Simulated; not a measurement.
**One structure, 3 elements: MgCl2, MgBr2, MgI2**

Plane-wave DFT with scalar-relativistic PAW potentials, cutoff 420 eV, Γ-centred meshes chosen by cell and gap, Gaussian smearing with energies taken to zero width. Every cell was relaxed (cell and atoms) in a run of its own, within the symmetry of its start. Functional: PBE+D3(BJ).

All members share space group P-3m1 and the same sites; only the element on one set of sites changes (Cl, Br, I). Members needn't be the stable form of their composition. Energies over the elements, where given, are against the elements' standard states in the same functional (H₂, N₂, O₂ and halogens uncorrected, Hg as a solid). The first member:

Space group P-3m1 (No. 164). a = 3.624 Å, b = 3.624 Å, c = 5.859 Å, α = 90.00°, β = 90.00°, γ = 120.00°
```csv
atom,site,symmetry,x,y,z
Mg,1a,-3m.,0.0000,0.0000,0.0000
Cl,2d,3m.,0.3333,0.6667,0.2350
```

| compound | V (Å³/atom) | a (Å) | c (Å) | gap on mesh (eV) |
| --- | --- | --- | --- | --- |
| MgCl2 | 22.21 | 3.624 | 5.859 | 5.54 |
| MgI2 | 33.62 | 4.127 | 6.837 | 3.54 |

**Question.** Predict the member with Br.

**Answer.** V (Å³/atom) 26.44, a (Å) 3.820, c (Å) 6.277, gap on mesh (eV) 4.37. Interpolating linearly in period between Cl and I would give 27.91 Å³/atom (5.6 % too large) and a gap of 4.54 eV. Over the whole series the volume grows at each step down the group; the gap narrows. The p levels of the anion rise down the group and lift the valence band, the usual cause of such narrowing.

Spin-orbit coupling is left out, which matters for the bands of heavy elements. An odd mesh misses points on the zone edge, so a gap read on it can be too wide.

Timing: 5 timed runs behind this (PBE+D3(BJ) cell relaxation; inputs of 3 to 4 atoms) took 4 s to 3.9 min of wall time each (median 20 s), on 1 to 4 threads of various AMD EPYC, Arm Neoverse and Intel Xeon processors. Launch command of the longest: `dft run input.yaml --threads 1 --pin off --max-ram 2560MiB --backend cpu --events-out ev --progress --plain --runs-dir out`. The hosts were shared, and the program was a development build.
